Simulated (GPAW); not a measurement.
# Ba3PbO in GPAW: the effect of target pressure

The system is Ba3PbO.

```
Pb Ba O
1.0
     5.45900    0.00000    0.00000
     0.00000    5.45900    0.00000
     0.00000    0.00000    5.45900
Pb Ba O
1 3 1
Direct
  0.00000 0.00000 0.00000
  0.50000 0.50000 0.00000
  0.50000 0.00000 0.50000
  0.00000 0.50000 0.50000
  0.50000 0.50000 0.50000
```

Alike in all runs:

- Program: GPAW 26.7.0
- Task: relaxation of cell and atoms
- Functional: PBEsol
- Potentials or basis: PAW data sets generated in the run's folder for this functional
- Cutoff: 800 eV
- Basis: pw
- k mesh: 4 × 4 × 4
- Occupations: fermi-dirac, width 0.05 eV
- Spin: no spin polarisation

Each run relaxes the cell or the atoms first.

| target pressure | target pressure | relaxed volume (Å³/atom) |
| --- | --- | --- |
| 0 GPa | - | 32.11 |
| 2 GPa | 2 GPa | 30.69 |
| 5 GPa | 5 GPa | 29.03 |
| 10 GPa | 10 GPa | 26.99 |
| 20 GPa | 20 GPa | 24.35 |
| 30 GPa | 30 GPa | ? |

Problem. What does the run with target pressure 30 GPa give?

Solution. Relaxed volume 22.58 Å³/atom.

Worked out: In Murnaghan's law V^(-B') rises as a straight line in P. The other rows fit best with B' = 3.8, V0 = 32.10 Å³/atom and B0 = 41 GPa, which gives 22.61 Å³/atom at 30 GPa, against the run's 22.58.

Caveats: the real-space grid changes only in steps as the cell moves; the volume moved by over 15 % at a fixed basis, so the end points are rough (some runs).

Run times: 6 timed runs behind this (PBEsol cell relaxation; inputs of 5 atoms) took 2.7 to 5.4 min of wall time each (median 4.3 min), on one thread of Arm Neoverse V2. The hosts were shared with other jobs.
